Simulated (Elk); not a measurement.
## KCl (Sylvite) under changes of volume

One of the cells (31.774 Å³/atom); the others are scaled copies at fixed shape and fractional positions:

```
CELL_PARAMETERS angstrom
0.00000 3.16731 3.16731
3.16731 0.00000 3.16731
3.16731 3.16731 0.00000
ATOMIC_POSITIONS crystal
K 0.00000 0.00000 0.00000
Cl 0.50000 0.50000 0.50000
```

```yaml
Program: Elk 11.2.3 (patched build)
Functional: PBE
Potentials_or_basis: APW+lo converged
rgkmax: 10
k_mesh: 7 × 7 × 7
Occupations: fermi-dirac, width 0.05 eV
Spin: no spin polarisation
```

```tsv
volume (Å³/atom)	energy over the lowest point (meV/atom)	gap on the mesh (eV)
29.282	19.64	5.41
29.905	12.24	5.33
30.528	?	?
31.774	0.85	5.12
32.397	0.00	5.06
33.020	0.41	5.00
```

What does the run at 30.528 Å³/atom give?

Energy over the lowest point 6.78 meV/atom; gap on the mesh 5.26 eV.

Worked out: A Birch-Murnaghan fit of order 3 (a polynomial in V^(-2/3)) to the other rows has its minimum at 32.50 Å³/atom with B0 = V·E''(V) = 16.1 GPa and B' = 4.9. It gives 6.78 meV/atom at 30.528 Å³/atom, against the run's 6.78. A straight line through the other rows of the gap, of slope -3.41 eV per unit of ln V (its deformation potential), gives 5.26 eV, against the run's 5.26.

Energies are extrapolated to zero smearing.

Caveats: an odd mesh through Γ misses points on the zone boundary, where band edges often lie (some runs).

Cost: 6 timed runs behind this (PBE equation of state; inputs of 2 atoms) took 21 to 24 s of wall time each (median 22 s), on 4 threads of Arm Neoverse V2. Launch command: `OMP_NUM_THREADS=4 elk`. The hosts were shared, so the times are rough.
